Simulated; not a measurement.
# NaNiO2 (C2/m): electronic structure

What is the electronic structure of NaNiO2 (C2/m) at the cell found before?

Computed with an electronic-structure code (DFT PBE+U (U_eff = 6.2 eV on Ni 3d), scalar-relativistic, plane waves, PAW, unless a step's input says otherwise).

**The experiment to reproduce.**

From “Ordering and Spin Waves in NaNiO2 : A Stacked Quantum Ferromagnet”, 2004, arxiv:cond-mat/0409727, for a powder of NaNiO2 at 300 K: lattice constant c 5.57 Å.

The results are compared with them further down.

**1. The structure to begin with**

Symmetry: C2/m, No. 12, monoclinic system. Conventional cell: a = 5.447 Å, b = 2.915 Å, c = 5.671 Å, α = 90.00°, β = 111.14°, γ = 90.00°. Na (site symmetry 2/m) is surrounded by 6 O at 2.36 to 2.39 Å. Ni (site symmetry 2/m) has 6 O at 1.95 to 2.23 Å as nearest neighbours. O (site symmetry m) has 3 Ni at 1.95 to 2.23 Å and 3 Na at 2.36 to 2.39 Å as nearest neighbours.

Cell or atoms stand a little off a more symmetric structure (R-3m at a tolerance of 0.3 Å), so results at this geometry aren't those of that ideal crystal.

Structure file:

```cif
data_structure
_symmetry_space_group_name_H-M 'C2/m'
_symmetry_Int_Tables_number 12
_cell_length_a 5.4474
_cell_length_b 2.9145
_cell_length_c 5.6714
_cell_angle_alpha 90.000
_cell_angle_beta 111.142
_cell_angle_gamma 90.000
_cell_volume 83.98
loop_
_atom_site_label
_atom_site_type_symbol
_atom_site_symmetry_multiplicity
_atom_site_Wyckoff_symbol
_atom_site_fract_x
_atom_site_fract_y
_atom_site_fract_z
_atom_site_occupancy
Na1 Na 2 d 0.00000 0.50000 0.50000 1
Ni1 Ni 2 a 0.00000 0.00000 0.00000 1
O1 O 4 i 0.28640 0.00000 0.80161 1
```

Starting moments: Ni 1.36, -1.36 μB.

**2. A single point with the electronic structure**

Contents of input.yaml:

```yaml
crystal:
  lattice:
    - [-2.7236580155, 1.4572668099, 0.0114961656]
    - [-2.7236580155, -1.4572668099, 0.0114961656]
    - [1.4008393782, 0.0, 10.573553269]
  atoms:
    - { symbol: Na, position: [-0.2500001695, -0.2500001695, 0.2499998618] }
    - { symbol: Ni, position: [0.0, 0.0, 0.0], spin: 1.36 }
    - { symbol: O, position: [0.1144056514, 0.1144056514, 0.4008030335] }
    - { symbol: O, position: [-0.614405921, -0.614405921, 0.0991966758] }
    - { symbol: Na, position: [0.2500001695, 0.2500001695, 0.7500001382] }
    - { symbol: Ni, position: [0.5, 0.5, 0.5], spin: -1.36 }
    - { symbol: O, position: [0.614405921, 0.614405921, 0.9008033242] }
    - { symbol: O, position: [-0.1144056514, -0.1144056514, 0.5991969665] }
basis:
  ecutwfc: 420
  ecutrho_ratio: 4
kpoints:
  mp_grid: { grid: [12, 12, 4] }
  band_path:
    path:
      - [[0.0, 0.0, 0.0], [0.33226812, -0.33226812, 0.0]]
      - [[0.66773188, 0.33226812, -1.0], [0.5, 0.5, -1.0], [0.0, 0.0, 0.0], [0.5, 0.5, 0.0], [0.69623216, 0.30376784, 0.0]]
      - [[0.30376784, -0.30376784, 1.0], [0.0, 0.0, 1.0], [0.0, 0.0, 0.0]]
      - [[0.5, 0.0, 0.5], [0.0, 0.0, 0.0], [0.5, 0.0, -0.5]]
    npoints: 14
hamiltonian:
  xc: pbe
  hubbard: { sites: [{ species: Ni, l: d, u_eff: 6.2 }] }
scf:
  occupations: { method: gaussian, width: 0.05 }
  lower_state_search: "off"
  n_extra_bands: 29
output:
  forces: true
  stress: true
  eigenvalues: true
  populations: true
  hubbard: { sites: [{ species: Ni, l: d }] }
  dos: { projected: true, de: 0.02, nscf_kmesh: { grid: [18, 18, 6] } }
  bader: true
magnetization:
  spin_polarized: true
checkpoint:
  read: start.run
  write: ck
  compress: false
  write_wavefunctions: false
  write_every: 100000
```

start.run is the folder with the converged state of an earlier run on this cell.

Launch:

```bash
$ dft run input.yaml --threads 8 --pin off --max-ram 22528MiB --backend cpu --events-out ev --progress --plain --runs-dir out
```

Output:

```text
Warning: RAYON_NUM_THREADS=8 ignored (pool sized by the plan → 8); use --threads N
Na: projections on atomic orbitals take those of the free atom [He] 2s2 2p6 3s1, of charge +0.00 (hamiltonian.pseudopotentials.projection_atoms); the dataset's partial waves leave at most 1.8e-8 of an orbital's norm unspanned inside its sphere
Ni: projections on atomic orbitals take those of the free atom [Ne] 3s2 3p6 3d8 4s2, of charge +0.00 (hamiltonian.pseudopotentials.projection_atoms); the dataset's partial waves leave at most 1.6e-6 of an orbital's norm unspanned inside its sphere
O: projections on atomic orbitals take those of the free atom [He] 2s2 2p4, of charge +0.00 (hamiltonian.pseudopotentials.projection_atoms); the dataset's partial waves leave at most 1.9e-8 of an orbital's norm unspanned inside its sphere
scf.n_extra_bands = 29 over 39 filled bands (N_el = 78.0): the run solves 68 bands
Engine: dft, aarch64-unknown-linux-gnu
Pseudopotentials: kind: paw
Pseudopotential: Na, paw, valence charge 9, recommended cutoff 420 eV (normal), Na.paw
Pseudopotential: Ni, paw, valence charge 18, recommended cutoff 420 eV (normal), Ni.paw
Pseudopotential: O, paw, valence charge 6, recommended cutoff 420 eV (normal), O.paw
Functional definition: PBE
  parameter kappa = 0.804
  parameter beta = 0.06672455060314922
  exchange = pbe_x(kappa = kappa, mu = beta*pi^2/3)
  correlation = pbe_c(beta = beta)
Crystal: 8 atoms, lattice volume = 83.982 Å³
Basis set: ecut = 420 eV, 1635 PW (Γ), exchange–correlation on 48×48×144 points (8 copies of the dense FFT grid, shifted against one another)
Bands: 68, of which v1, the nominal top of the filled ones, is band 39 counted from 1 (38 counted from 0)
Symmetry: 4 space group operations
Space group: C2/m (ITA 12), of the structure as read, at distance tolerance 4.4e-5 Å
Magnetic group: BNS 12.63 (UNI 70), of the structure as read, at distance tolerance 4.4e-5 Å
k-points: 164 of 576
Non-local potential: Na, projectors of the file, l = 0: 3, l = 1: 2, l = 2: 1
Non-local potential: Ni, projectors of the file, l = 0: 3, l = 1: 2, l = 2: 3, l = 3: 1
Non-local potential: O, projectors of the file, l = 0: 2, l = 1: 2, l = 2: 1
PAW form: soft (Blöchl's): semilocal exchange-correlation on the pseudo side does not see the compensation charge
PAW one-centre angular grid: Na, 110 points (default); XC on 64 Gauss nodes
PAW one-centre angular grid: Ni, 590 points (default); XC on 64 Gauss nodes
PAW one-centre angular grid: O, 110 points (default); XC on 64 Gauss nodes
Initial density: read from a saved state, or passed on in memory by an earlier SCF of this step, an earlier step, the calling program or the single point that the run made first
Stability of the state it starts from, as read at its close in the collinear treatment: not read negative (Ritz values of 1 − χ₀K, real part plus size of imaginary part, from 0.19 to 0.47, by its mixing steps under the symmetry group of the SCF that read it); its run was given moments
Starting moments: Σ|m| = 2.72 μB on 2 of 8 sites; this step starts from the density that it was given
Initial wavefunctions: pseudopotential atomic-orbital guess
Functional: x = pbe(κ = 0.804, μ = 0.2195149727645171), c = pbe(β = 0.06672455060314922)
the translation (0.5, 0.5, 0.5) carries every atom to within crystal.symmetry.tolerance of an atom of its element with the starting moment reversed, but both spin channels are solved: the run starts from a saved state that isn't shown to keep it, or this solve from the single point that its walk made first
iter 1 solved again at ethr=6.21e-8 eV; its pass at ethr=3.10e-3 eV (dr2=4.84e-5 eV) is discarded
SCF iter   1: F=—  HF=-16916.637425 eV  |F-HF|=—  |Δ(HF+E_count)|=         —  Δρ=2.29e-7 (↑2.20e-7 ↓2.29e-7)  dr2=9.07e-11  dr2_m=5.36e-12  M=-0.000 μB ∫|m|=3.345 μB  β_m=0.30  ethr=6.21e-8  ⟨swp⟩=5.5  Hψ=165611  notcnv=0  defer=14
eigensolver tolerance schedule: the retry pair's looser diagonalisation over-reported the residual by 534103.50 of it (diagonalisation noise at an unbounded share of the residual, at the tolerance the schedule requests for it); recorded, not acted on — ethr = c·dr2/N_el stays at c = 1.0e-1
preconditioner: auto → Resta (q_TF=auto, 2.695 Å⁻¹)  ε∞=2.6  [insulator: Δε(μ)=0.207 eV  Ē_g=24.240 eV  σ=0.050 eV  W_gap=1.00  n_scr=32 (ndim 8)  ℏωp=30.9 eV  f_vac=0.070  D(μ)=0.01/eV (n_scr^D=0)  ε∞_Penn≈2.6]
spin=Collinear: Resta preconditioning applied to the charge; magnetization (m = ρ↑ − ρ↓) channel mixes plain (no charge-response kernel on spin).
SCF iter   2: F=-16916.637427 eV  HF=-16916.637427 eV  |F-HF|=0.00e0  |Δ(HF+E_count)|=   1.52e-6  Δρ=1.17e-7 (↑1.17e-7 ↓1.11e-7)  dr2=8.68e-12  dr2_m=4.61e-12  M=-0.000 μB ∫|m|=3.345 μB  ethr=1.00e-12  ⟨swp⟩=8.3  Hψ=85729  notcnv=0
SCF 1 converged in 2 iterations: F = -16916.637427 eV  dr2 = 8.68e-12
NSCF: frozen V_eff on 130 k-points
the translation (0.5, 0.5, 0.5) carries every atom to within crystal.symmetry.tolerance of an atom of its element with the starting moment reversed, but both spin channels are solved: the SCF whose density it solves on was not solved under it
NSCF: frozen V_eff on 524 k-points
the translation (0.5, 0.5, 0.5) carries every atom to within crystal.symmetry.tolerance of an atom of its element with the starting moment reversed, but both spin channels are solved: the SCF whose density it solves on was not solved under it
SCF converged after 2 iterations
Magnetization: -0.0000 μB (39.0000 up, 39.0000 down)
Absolute magnetization: 3.3559 μB (∫|ρ↑−ρ↓|, with the PAW one-centre terms)
Spin contamination: 1.4315 ħ² per cell (⟨S²⟩ above its minimum at these occupations)
Per-site moments (μB) at R_I (Å): [(9.9499944853506e-9, 0.9725266751398367), (1.2320692017933539, 0.8040173450827824), (0.13032127141012534, 0.8040178558333066), (-0.13031981892377875, 0.8040173450827824), (9.949994517026178e-9, 0.972526675139837), (-1.2320722862863391, 0.8040178558333066), (-0.1303198189237793, 0.8040173450827824), (0.13032127141012556, 0.8040178558333068)]
Free energy (F): -16916.637427 eV
Harris-Foulkes:  -16916.637427 eV  (|F-HF|=0.00e0)
Internal energy: -16916.637417 eV  (E = F + TS)
E sigma→0 (E₀):  -16916.637422 eV
Entropy (-TS):   -0.000010 eV (-0.001 meV/atom)
Fermi energy:    8.300154 eV
--- Per-component energies (eV) ---
  E_band       = -1274.607346
  E_kinetic    = 1489.205991
  E_local      = -12697.720833  (includes V_loc(G=0)·N_el)
  E_nonlocal   = 1691.574011
  E_hartree    = 5115.102094
  E_xc         = -539.973275
  E_vxc        = -691.764285  (∫ρ·V_xc dr)
  E_hubbard    = 3.470040  (on-site DFT+U / exact-exchange correction)
  E_vhub       = -43.875753  (the Hubbard potential's part of the band-sum identity)
  E_paw        = -4407.916208  (= ΣΔE_a)
  E_vpaw       = -1252.241024  (= ΣTr[D̂ρ^β])
  E_aug_tail   = 0.010561  (compensation charges beyond the density's cutoff)
  E_ewald      = -7570.389798
  E_smearing   = -0.000010  (= −TS)
  E_closure    = -0.000000  (closes the sum)
  Σ components = -16916.637427   (vs F -16916.637427, Δ=0.00e0)
--- Forces (eV/Å), atoms counted from 1 ---
  atom   1  Na    -0.00000072     0.00000000     0.00000250
  atom   2  Ni     0.00000000     0.00000000     0.00000000
  atom   3  O     -0.00039767     0.00000000    -0.00173037
  atom   4  O      0.00039997    -0.00000000     0.00176111
  atom   5  Na     0.00000072    -0.00000000    -0.00000250
  atom   6  Ni     0.00000000     0.00000000     0.00000000
  atom   7  O     -0.00039997     0.00000000    -0.00176111
  atom   8  O      0.00039767    -0.00000000     0.00173037
  max |Σ_I F_I| component: 0.00e0 eV/Å
--- Stress (GPa, compression-positive) ---
        0.013113       0.000000       0.000987
        0.000000       0.006598      -0.000000
        0.000976      -0.000000       0.007283
  P = ⅓ Tr σ = 0.0090 GPa (0.090 kbar)
--- Band table (eV; the first three rows and the last of 328) ---
  k-point 0 ↑: bands = ["-96.0903", "-94.4493", "-56.4978", "-56.4760", "-56.3331", "-54.9996", "-54.9745", "-54.5222", "-41.7639", "-41.7637", "-13.7544", "-13.7346", "-13.6133", "-13.6132", "-13.6107", "-13.6105", "-9.9389", "-9.6731", "-8.6987", "-8.3797", "1.3261", "1.7793", "2.1854", "2.3463", "3.0398", "3.2816", "3.3637", "3.7852", "5.1101", "5.6031", "5.8568", "6.0151", "6.5910", "6.8753", "7.0271", "7.1662", "7.3411", "7.4332", "8.2022", "9.3027", "11.2701", "11.4015", "12.4766", "14.4778", "14.7261", "16.2474", "18.1725", "18.3356", "23.4983", "23.6884", "23.9671", "25.6619", "25.9869", "26.1233", "26.5878", "26.9532", "27.2275", "27.2973", "27.8948", "28.5854", "28.7157", "29.8873", "30.1242", "30.1286", "30.4140", "30.5632", "30.9611", "31.3489"]
  k-point 1 ↑: bands = ["-96.0903", "-94.4493", "-56.4978", "-56.4760", "-56.3331", "-54.9996", "-54.9745", "-54.5222", "-41.7638", "-41.7637", "-13.7515", "-13.7376", "-13.6133", "-13.6132", "-13.6106", "-13.6105", "-9.9206", "-9.7004", "-8.6715", "-8.3980", "1.3285", "1.8001", "2.1557", "2.3463", "3.0392", "3.2813", "3.3637", "3.7852", "5.1099", "5.5886", "5.7771", "6.2182", "6.5845", "6.8767", "6.9397", "7.1651", "7.3199", "7.4268", "8.2032", "9.3029", "11.2838", "11.4014", "12.6535", "13.8452", "15.3079", "16.1512", "18.1828", "18.2976", "23.4765", "23.6596", "24.1688", "25.3696", "25.9885", "26.1167", "26.1439", "26.8983", "27.3283", "28.0651", "28.0944", "28.3549", "29.3353", "29.6484", "30.0557", "30.1447", "30.2636", "30.6057", "30.6828", "31.4350"]
  k-point 2 ↑: bands = ["-96.0903", "-94.4492", "-56.4978", "-56.4760", "-56.3331", "-54.9996", "-54.9745", "-54.5222", "-41.7638", "-41.7638", "-13.7449", "-13.7442", "-13.6133", "-13.6133", "-13.6106", "-13.6106", "-9.8971", "-9.7327", "-8.6407", "-8.4201", "1.3308", "1.8250", "2.1216", "2.3463", "3.0387", "3.2810", "3.3637", "3.7852", "5.1099", "5.5731", "5.7460", "6.4831", "6.5173", "6.7952", "6.8781", "7.1638", "7.3055", "7.4222", "8.2042", "9.3031", "11.2960", "11.4014", "13.0554", "13.2536", "15.8246", "15.8550", "18.2213", "18.2309", "23.4627", "23.6369", "24.6592", "24.6900", "25.9905", "26.1102", "26.4084", "26.4117", "27.5946", "27.6398", "29.0043", "29.0680", "29.5605", "29.5657", "30.0455", "30.0459", "30.0611", "30.1739", "30.6582", "30.7244"]
  k-point 163 ↓: bands = ["-96.0896", "-94.4481", "-56.5005", "-56.4885", "-56.3316", "-55.0025", "-54.9782", "-54.5308", "-41.7470", "-41.7469", "-13.8426", "-13.8414", "-13.6467", "-13.6467", "-13.6423", "-13.6418", "-8.9209", "-8.8620", "-8.6833", "-8.4640", "1.4143", "1.7366", "2.3406", "2.5884", "3.2560", "3.4986", "3.5729", "3.9475", "3.9645", "4.1465", "5.2119", "5.2165", "5.5161", "6.0710", "6.1991", "6.3247", "6.5121", "6.8045", "7.7032", "9.2371", "11.3624", "11.4185", "16.5439", "16.5507", "17.9631", "18.0028", "18.3335", "18.4553", "20.0114", "20.0342", "22.1172", "22.1663", "22.9257", "22.9828", "25.2986", "25.3208", "26.5968", "26.6979", "27.9090", "27.9192", "28.0961", "28.1640", "30.6504", "30.6616", "31.4603", "31.4659", "34.3259", "34.3505"]
Occupation matrices written to <dir>
--- Löwdin populations: 8 sites ---
  site symbol       q [e]    m [muB]
     0     Na      8.2708    -0.0000
     1     Ni     16.7499     1.2762
     2      O      6.9098     0.1438
     3      O      6.9098    -0.1438
     4     Na      8.2708    -0.0000
     5     Ni     16.7499    -1.2762
     6      O      6.9098    -0.1438
     7      O      6.9098     0.1438
  spilling = 0.004095 (of n_electrons = 78.000000)
--- Bader charges: 8 sites ---
  site symbol  charge [e]  shift [e]    m [muB]
     0     Na      0.8513     0.0006     0.0000
     1     Ni      1.3175     0.0075     1.2937
     2      O     -1.0844     0.0034     0.1459
     3      O     -1.0844     0.0034    -0.1459
     4     Na      0.8513     0.0006     0.0000
     5     Ni      1.3175     0.0075    -1.2937
     6      O     -1.0844     0.0034    -0.1459
     7      O     -1.0844     0.0034     0.1459
  estimated error of the sums over rays = 3.7e-4 e
--- Occupation matrices: 2 shells (run DFT+U table (all-electron-ortho-atomic); ε = 2.41e-4) ---
  Ni1 d_3D: site group C2h (2/m)
  Ni1 d_3D up     Tr n = 4.7347  λ = 0.749 0.991 0.998 0.998 0.999  [yz 0.70 Bg(1.00) | xz 0.64 Ag(1.00) | 2× x2-y2 0.35 Ag(0.50) | z2 0.86 Ag(1.00)]
  Ni1 d_3D dn     Tr n = 3.4614  λ = 0.169 0.299 0.997 0.998 0.998  [xz 0.58 Ag(1.00) | yz 0.67 Bg(1.00) | z2 0.99 Ag(1.00) | 2× xy 0.33 Ag(0.50)]
  Ni5 d_3D: site group C2h (2/m)
  Ni5 d_3D up     Tr n = 3.4614  λ = 0.169 0.299 0.997 0.998 0.998  [xz 0.58 Ag(1.00) | yz 0.67 Bg(1.00) | z2 0.99 Ag(1.00) | 2× xy 0.33 Ag(0.50)]
  Ni5 d_3D dn     Tr n = 4.7347  λ = 0.749 0.991 0.998 0.998 0.999  [yz 0.70 Bg(1.00) | xz 0.64 Ag(1.00) | 2× x2-y2 0.35 Ag(0.50) | z2 0.86 Ag(1.00)]
  Tr n, λ and their labels are of the run-group-symmetrised matrices; stabiliser: 8 of 16 elements of G0×{1,Θ} (closed), max defect 2.8e-6 at τ = 5.1e-5
```

It took 1.8 min on 8 threads of Arm Neoverse N1, shared host; peak memory 3.9 GiB.

Read off: volume 10.498 Å³/atom, pressure 0.01 GPa, gap on the mesh 0.21 eV, moments in the atoms' spheres Ni 1.23, -1.23; O 0.13, -0.13 μB.

Band energies at the corners of the path (eV from the valence-band top), the three nearest on each side:

```csv
point,filled,empty
Γ ↑,-0.86 -0.77 0.00,1.10 3.07 3.20
C ↑,-1.90 -1.86 -0.68,0.33 2.74 3.17
C2 ↑,-1.90 -1.86 -0.68,0.33 2.74 3.17
Y2 ↑,-1.65 -1.45 -0.48,1.03 3.16 3.22
M2 ↑,-1.65 -1.45 -0.48,1.03 3.16 3.22
D ↑,-1.90 -1.62 -0.72,0.41 2.78 3.13
D2 ↑,-1.90 -1.62 -0.72,0.41 2.78 3.13
A ↑,-0.86 -0.77 0.00,1.10 3.07 3.20
L2 ↑,-1.72 -1.38 -0.25,0.56 2.81 3.25
V2 ↑,-1.72 -1.38 -0.25,0.56 2.81 3.25
Γ ↓,-0.86 -0.77 0.00,1.10 3.07 3.20
C ↓,-1.90 -1.86 -0.68,0.33 2.74 3.17
C2 ↓,-1.90 -1.86 -0.68,0.33 2.74 3.17
Y2 ↓,-1.65 -1.45 -0.48,1.03 3.16 3.22
M2 ↓,-1.65 -1.45 -0.48,1.03 3.16 3.22
D ↓,-1.90 -1.62 -0.72,0.41 2.78 3.13
D2 ↓,-1.90 -1.62 -0.72,0.41 2.78 3.13
A ↓,-0.86 -0.77 0.00,1.10 3.07 3.20
L2 ↓,-1.72 -1.38 -0.25,0.56 2.81 3.25
V2 ↓,-1.72 -1.38 -0.25,0.56 2.81 3.25
```

Highest filled and lowest empty level along the path:

```csv
distance (1/Å),highest filled (eV),lowest empty (eV)
0.00,0.00,1.10
0.51,-0.30,0.19
1.02,-0.72,0.46
1.43,-0.68,0.33
1.69,-0.56,0.34
1.95,-0.49,0.81
2.24,-0.49,1.03
2.69,-0.71,1.03
3.13,-0.36,1.08
3.56,-0.17,1.09
3.97,-0.80,1.04
4.39,-0.51,1.03
4.74,-0.48,0.85
5.04,-0.57,0.32
5.34,-0.70,0.37
5.68,-0.72,0.46
6.15,-0.35,0.17
6.62,-0.01,1.04
6.88,0.00,1.10
7.09,0.00,1.10
7.31,0.00,1.10
7.67,-0.39,0.42
8.13,-0.42,0.44
8.58,0.00,1.10
9.03,-0.43,0.44
9.47,-0.39,0.42
```

The density of states, summed over windows 1 eV wide (valence-band top at zero):

```csv
from,to,up,down,O 2p,Ni 3d
-7,-6,2.11,2.11,1.01,3.06
-6,-5,3.90,3.90,1.73,5.83
-5,-4,2.13,2.13,0.99,3.13
-4,-3,2.93,2.93,3.58,1.81
-3,-2,2.97,2.97,4.30,1.32
-2,-1,3.55,3.55,6.04,0.83
-1,0,1.41,1.41,2.46,0.29
0,1,0.98,0.98,1.43,0.46
1,2,0.02,0.02,0.03,0.01
2,3,0.96,0.96,0.45,1.34
3,4,1.04,1.04,0.43,1.59
```

The projection uses the shells of the potentials' files: it has no valence p orbitals on Na, Ni, so such weight is missing from the shares.

How the shells are filled (orbitals counted by the eigenvalues of the occupation matrices):

```csv
shell,channel,electrons,over 0.8,0.2 to 0.8,under 0.2
Ni 3d (atom 2),up,4.73,4,1,0
Ni 3d (atom 2),down,3.46,3,1,1
Ni 3d (atom 6),up,3.46,3,1,1
Ni 3d (atom 6),down,4.73,4,1,0
```

Spin moments on the atoms, as numbers (put along z; the direction is arbitrary without spin–orbit coupling):

```csv
atom,x (μB),y (μB),z (μB)
Ni2,0.00,0.00,1.23
O3,0.00,0.00,0.13
O4,0.00,0.00,-0.13
Ni6,0.00,0.00,-1.23
O7,0.00,0.00,-0.13
O8,0.00,0.00,0.13
```

**3. Results**

```
               quantity                             value
               pressure                          0.01 GPa
                    gap     0.16 eV on the path, indirect
spin moments in spheres  Ni 1.23, -1.23; O 0.13, -0.13 μB
          Bader charges     Na +0.85; Ni +1.32; O -1.08 e
```

Only this one magnetic order is considered here. The gap on the path is indirect, 0.16 eV, with the valence top between A and Γ and the conduction bottom between Γ and C; the top 0.5 eV of the valence band is led by O 2p (86 % of the projected weight), the lowest 0.3 eV of the conduction band by O 2p (73 % of the projected weight, then Ni 3d with 24 %). Bader charges of up to 1.3 e point to polar bonding. Ni gives up the most charge, +1.32 e by Bader's partition. Against the measured lattice constant c of NaNiO2, 5.57 Å (300 K; powder; quoted in “Ordering and Spin Waves in NaNiO2 : A Stacked Quantum Ferromagnet”, 2004, arxiv:cond-mat/0409727), the calculated 5.671 Å is off by +1.8 %. 2 values of this kind are on record (5.567 to 5.57 Å); this one was drawn at random. Open d and f shells can converge to several self-consistent states; these numbers belong to the ones reached here.
